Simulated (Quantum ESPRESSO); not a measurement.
Runs of Quantum ESPRESSO 7.5 on CaNi2. Symmetry: Fd-3m, No. 227, cubic system. Conventional cell: a = 7.125 Å, b = 7.125 Å, c = 7.125 Å, α = 90.00°, β = 90.00°, γ = 90.00°. Around Ni (site symmetry -3m) lie 6 Ni at 2.52 Å. Ca (site symmetry -43m) has 12 Ni at 2.95 Å and 4 Ca at 3.09 Å as nearest neighbours. The cell is a database's computed one.

| task | level | potentials or basis | k mesh | cutoff (eV) | mesh quality | gap on the mesh (eV) | pressure (GPa) | moment (μB) | V0 of scaled cells (Å³/atom) | B0 (GPa) |
| --- | --- | --- | --- | --- | --- | --- | --- | --- | --- | --- |
| equation of state | PBE+D3(BJ) | PseudoDojo 0.4.1 SR PBE standard | 4 × 4 × 4 | 1333 | coarse | - | - | - | 14.90 | 102 |
| band structure | PBE | SG15 PBE 1.2 | 7 × 7 × 7 | 952 | not flagged | none | (b) | 0.00 | - | - |
| equation of state | PBE | SG15 PBE 1.2 | 5 × 5 × 5 | 952 | coarse | - | - | - | (a) | 91 |
| band structure | PBE | GBRV 1.5 PBE | 7 × 7 × 7 | 612 | not flagged | none | 2.8 | 0.00 | - | - |

Alike in all rows: spin collinear, ferromagnetic start; cell as given; smearing fermi-dirac 0.05 eV.

**Question.** Estimate the missing entries.

**Answer.** (a) 15.58; (b) 3.4.

Caveats: some runs use coarse meshes.

A gap of «none» marks a metal or a gap under the smearing width.

Wall times with 6 atoms in the input: PBE band structure (2 runs), 5.3 to 7.5 min each; PBE equation of state, 6.8 min; PBE+D3(BJ) equation of state, 15 min. They ran on 2 MPI ranks of AMD EPYC 9R45 (Zen 5) or Arm Neoverse V2. Launch command of the longest: `OMP_NUM_THREADS=1 mpirun -n 2 pw.x -nk 2 -in pw.in > pw.out`. This isn't a like-for-like benchmark. The hosts were shared with other jobs.
